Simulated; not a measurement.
**LuAs: frozen-core PAW against all-electron methods**

```yaml
crystal:
  lattice:
    - [0.00000, 2.83819, 2.83819]
    - [2.83819, 0.00000, 2.83819]
    - [2.83819, 2.83819, 0.00000]
  atoms:
    - { symbol: Lu, position: [0.50000, 0.50000, 0.50000] }
    - { symbol: As, position: [0.00000, 0.00000, 0.00000] }
```

Atom numbers follow the list: Lu1, As2.

Conventional cell: a = 5.676 Å, b = 5.676 Å, c = 5.676 Å, α = 90.00°, β = 90.00°, γ = 90.00°. Lu (atom 1) has 6 As at 2.84 Å as nearest neighbours. Around As (atom 2) lie 6 Lu at 2.84 Å.

Structure from Materials Project entry mp-2017 (possibly hypothetical), not relaxed further.

No spin–orbit coupling, which matters for the heavy atoms here.

All numbers are computed: DFT, r2SCAN, PAW with the program's default frozen-core files, scalar-relativistic; DFT, r2SCAN, all-electron LAPW, scalar-relativistic.

For PAW: a Γ-centred 10×10×10 k mesh, Fermi–Dirac smearing of 0.08 eV, cutoff 500 eV, no spin polarisation; the PAW files were made with PBE, and the program remakes their frozen cores for this functional. LAPW targets a basis error of 0.5 meV/atom. The runs share mesh, smearing and spin set-up. Plane-wave (PAW) pressures include the program's estimate of the Pulay term.

Stress and pressure are positive in compression.

Levels count from the Fermi level.

PAW results:

| quantity | PAW |
| --- | --- |
| pressure (GPa) | 0.00 |
| highest filled level at X (eV) | -0.344 |
| lowest empty level at X (eV) | 3.355 |
| highest filled level at Γ (eV) | -4.959 |
| lowest empty level at Γ (eV) | 0.475 |

Task: What does all-electron LAPW give for the same quantities?

Result: 
```
                      quantity    LAPW
                pressure (GPa)   -0.03
highest filled level at X (eV)  -0.343
  lowest empty level at X (eV)   3.356
highest filled level at Γ (eV)  -4.996
  lowest empty level at Γ (eV)   0.474
```

Of two timed runs behind this (inputs of 2 atoms), the shorter took 21 s of wall time and the longer 41 s, on one thread of Arm Neoverse V2. Launch command: `dft run input.yaml --threads 1 --pin off --max-ram 2048MiB --backend cpu --events-out ev --progress --plain --runs-dir out`. The hosts were shared, so the times are rough. The program was a development build.
